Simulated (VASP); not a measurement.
YZn, 2 atoms in the cell. The structure is cubic, space group Pm-3m (No. 221). The conventional cell has a = 3.560 Å, b = 3.560 Å, c = 3.560 Å, α = 90.00°, β = 90.00°, γ = 90.00°. Y (site symmetry m-3m) has 8 Zn at 3.08 Å as nearest neighbours. Zn (site symmetry m-3m) has 8 Y at 3.08 Å as nearest neighbours. 

| Quantity | Value |
| --- | --- |
| Program | VASP 6.6.1 |
| Task | relaxation of cell and atoms |
| Functional | PBE |
| Potentials or basis | VASP PAW PBE potentials, release 64 (Y_sv, Zn) |
| Cutoff | 600 eV |
| k mesh | 12 × 12 × 12 |
| Occupations | gaussian, width 0.1 eV |
| Spin | no spin polarisation |
| Dipole correction | no |
| Further INCAR settings | ALGO = Fast; EDIFF = 1e-06; IBRION = 2; EDIFFG = -0.005; NSW = 100; ISIF = 3 |

Potentials or basis: VASP PAW PBE potentials, release 64 (Y_sv, Zn).

The run is started by

```console
$ cat potpaw_PBE.64/Y_sv/POTCAR potpaw_PBE.64/Zn/POTCAR > POTCAR
$ mpirun -np 1 vasp_std > vasp.out
```

Hardware: 1 thread of AMD EPYC 9R45 (Zen 5), on a shared host.

Problem. How long does it take, and how much memory?

Solution. Run time: 2.1 min on 1 thread of AMD EPYC 9R45 (Zen 5), with other jobs on the host, peak memory 0.21 GiB. Counts: scf iterations 47, k points 84, ion steps 3.
